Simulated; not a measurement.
A sound run on YNiC2 (Amm2), volume scaled by 0.66, no spin polarisation (DFT, LDA, PAW with the program's default frozen-core files, scalar-relativistic):

```yaml
crystal:
  lattice:
    - [3.1435289488, 0.0, 0.0]
    - [0.0, 1.9527098393, 2.6043446872]
    - [0.0, -1.9527098393, 2.6043446872]
  atoms:
    - { symbol: "Y", position: [0.0, 0.00313647, 0.00313647] }
    - { symbol: Ni, position: [0.5, 0.61343209, 0.61343209] }
    - { symbol: C, position: [0.5, 0.45584038, 0.15059106] }
    - { symbol: C, position: [0.5, 0.15059106, 0.45584038] }
kpoints:
  mp_grid: { grid: [9, 9, 9] }
scf:
  occupations: { method: fermi_dirac, width: 0.1 }
  lower_state_search: "off"
hamiltonian:
  xc: lda
  pseudopotentials: { kind: paw }
output:
  forces: true
  stress: true
  eigenvalues: true
  write_density: true
  write_potential: true
  elf: true
  volumetric_format: npy
```

It converged in 7 iterations. The run has no spin polarisation. Pressure 166.61 GPa.

The input is then changed, output keys apart:

```diff
+basis:
+  xc_grid: 1
```

Task: What does the program do with it?

Result: Self-consistency was reached. Free energy -10001.1888 eV against -10001.1888 eV, cell moment 0.00 μB, pressure 166.61 GPa. The change did no harm here: the energy is that of the sound run to 1 meV per atom.
```
Engine: dft
Pseudopotentials: kind: paw
Pseudopotential: Y, paw, valence charge 11, recommended cutoff 420 eV (normal), Y.paw
Pseudopotential: Ni, paw, valence charge 18, recommended cutoff 420 eV (normal), Ni.paw
Pseudopotential: C, paw, valence charge 4, recommended cutoff 420 eV (normal), C.paw
Functional definition: SPW92
  exchange = slater_x
  correlation = pw_c
Crystal: 4 atoms, lattice volume = 31.973 Å³
Basis set: ecut = 420 eV, 641 PW (Γ)
Bands: 23, of which v1, the nominal top of the filled ones, is band 19 counted from 1 (18 counted from 0)
Symmetry: 4 space group operations
Space group: Amm2 (ITA 38), of the structure as read, at distance tolerance 3.2e-5 Å
k-points: 125 of 729 (time reversal used)
Non-local potential: Y, projectors of the file, l = 0: 3, l = 1: 2, l = 2: 2, l = 3: 1
Non-local potential: Ni, projectors of the file, l = 0: 3, l = 1: 2, l = 2: 3, l = 3: 1
Non-local potential: C, projectors of the file, l = 0: 2, l = 1: 2, l = 2: 1
PAW form: soft (Blöchl's): semilocal exchange-correlation on the pseudo side does not see the compensation charge
[...]
  E_closure    = -0.000000  (closes the sum)
  Σ components = -10001.188802   (vs F -10001.188802, Δ=0.00e0)
--- Forces (eV/Å), atoms counted from 1 ---
  atom   1  Y      0.00000000     0.00000000    -0.35166796
  atom   2  Ni     0.00000000     0.00000000     0.30227905
  atom   3  C     -0.00000000     8.39798174     0.02469880
  atom   4  C     -0.00000000    -8.39798174     0.02469880
  max |Σ_I F_I| component: 8.68e-6 eV/Å
--- Stress (GPa, compression-positive) ---
      106.090004       0.000000      -0.000000
        0.000000     221.261015       0.000000
       -0.000000       0.000000     172.485723
  P = ⅓ Tr σ = 166.6122 GPa (1666.122 kbar)
--- Band table (eV; the first three rows and the last of 125) ---
  k-point 0: bands = ["-82.6749", "-43.7922", "-43.7788", "-43.1470", "-19.5638", "0.1917", "0.3016", "0.3115", "3.5489", "11.2703", "12.9622", "14.7391", "16.0503", "16.4959", "17.4288", "18.2080", "19.1642", "20.1444", "21.8302", "23.1987", "23.9241", "26.6278", "27.3069"]
  k-point 1: bands = ["-82.6749", "-43.7925", "-43.7791", "-43.1469", "-19.5494", "0.0313", "0.2109", "0.3379", "3.7723", "11.2436", "12.8847", "15.0015", "16.1983", "16.2081", "17.4905", "18.2154", "18.8277", "19.9399", "21.8634", "23.5201", "24.0307", "26.6301", "27.2345"]
  k-point 2: bands = ["-82.6749", "-43.7933", "-43.7797", "-43.1466", "-19.5127", "-0.4952", "0.2602", "0.3469", "4.2485", "11.1077", "12.9510", "15.3809", "15.5917", "16.5733", "17.5921", "18.0366", "18.2543", "19.6834", "21.9581", "24.1328", "24.1556", "26.5785", "27.2629"]
  k-point 124: bands = ["-82.6745", "-43.7961", "-43.7809", "-43.1531", "-19.2094", "-1.0981", "-0.5895", "-0.0936", "4.3487", "11.3860", "12.8165", "14.0980", "15.7168", "16.2947", "17.2498", "18.5385", "18.7907", "19.4236", "21.4845", "24.9516", "27.5325", "29.0655", "29.5877"]
```

Of two timed runs behind this (inputs of 4 atoms), the shorter took 5.9 s of wall time and the longer 6 s, on 2 threads of Arm Neoverse V2. Launch command: `dft run input.yaml --threads 2 --pin off --max-ram 6144MiB --backend cpu --events-out ev --progress --plain --runs-dir out`. The hosts were shared, and the program was a development build.
